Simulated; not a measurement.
InTe:

```
Te In
1.0
     0.00000    3.08000    3.08000
     3.08000    0.00000    3.08000
     3.08000    3.08000    0.00000
Te In
1 1
Cartesian
  3.0800 3.0800 3.0800
  0.0000 0.0000 0.0000
```

| Quantity | Value |
| --- | --- |
| Program | unnamed code |
| Task | phonons |
| Functional | PBE |
| Potentials or basis | built-in PAW |
| Cutoff | 420 eV (not typed: the program's choice for these potentials) |
| k mesh | 6 × 6 × 6 |
| Occupations | fermi-dirac, width 0.05 eV |
| Spin | no spin polarisation |
| q mesh | 2 × 2 × 2 |
| Path | [["G", "X", "W", "K", "G", "L", "U", "W", "L", "K"], ["U", "X"]] |
| Points for each segment of the path | 8 |

Is this structure dynamically stable at this level, and how far does the spectrum reach?

Yes, as far as this q mesh shows: no mode on the path is imaginary. The highest frequency is 124 cm⁻¹.

A q mesh this small can miss soft modes between its points.

Caveat: the q mesh is small, so phonon branches between its points and thermal values are rough.

Timing: the PBE phonon run behind this took 23 s of wall time on 2 threads of Arm Neoverse V1, with a peak memory of 0.54 GiB. The host was shared, so the time is rough. The program was a development build.
